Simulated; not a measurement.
Al2O3:

```
CELL_PARAMETERS angstrom
4.83556 -2.75217 0.00000
4.83556 2.75217 0.00000
0.00000 0.00000 4.92453
ATOMIC_POSITIONS crystal
Al 0.00767 0.32864 0.93177
Al 0.67136 0.99233 0.93177
Al 0.32864 0.00767 0.43177
Al 0.99233 0.67136 0.43177
O 0.21910 0.78090 0.48915
O 0.10106 0.34116 0.58752
O 0.65884 0.89894 0.58752
O 0.34116 0.10106 0.08752
O 0.89894 0.65884 0.08752
O 0.78090 0.21910 0.98915
```

Measurements of this composition are mostly on another form, of space group No. 167.

Base run:

| Item | Value |
| --- | --- |
| Program | unnamed code |
| Functional | PBE |
| Potentials or basis | built-in PAW |
| Cutoff | 800 eV |
| Density cutoff | 3200 eV |
| k mesh | 6 × 6 × 6 |
| Occupations | fermi-dirac, width 0.05 eV |
| Spin | no spin polarisation |

Its results: band gap on the k mesh 4.35 eV, direct; pressure 4.6 GPa; largest force 0.173 eV/Å.

The run is repeated on the same cell with these changes: functional from PBE to PBEsol; cutoff from 800 eV to 420 eV (not typed: the program's choice for these potentials). What comes out?

Band gap on the k mesh 4.24 eV, direct; pressure 1.8 GPa; largest force 0.088 eV/Å.

PBEsol binds more tightly than PBE, so the same cell stands under less pressure.

Caveats: the PAW data sets come from PBE, with cores solved anew for the run's functional, which leaves a small shift of forces and pressure (some runs).

Wall times with 10 atoms in the input: PBE single point, 14 s; PBEsol band structure, 36 s. They ran on 4 threads of Arm Neoverse V1. Launch command: `dft run input.yaml --threads 4 --pin off --max-ram 11264MiB --backend cpu --events-out ev --progress --plain --runs-dir out`. Each time covers all that its run computed. The hosts were shared, and the program was a development build.
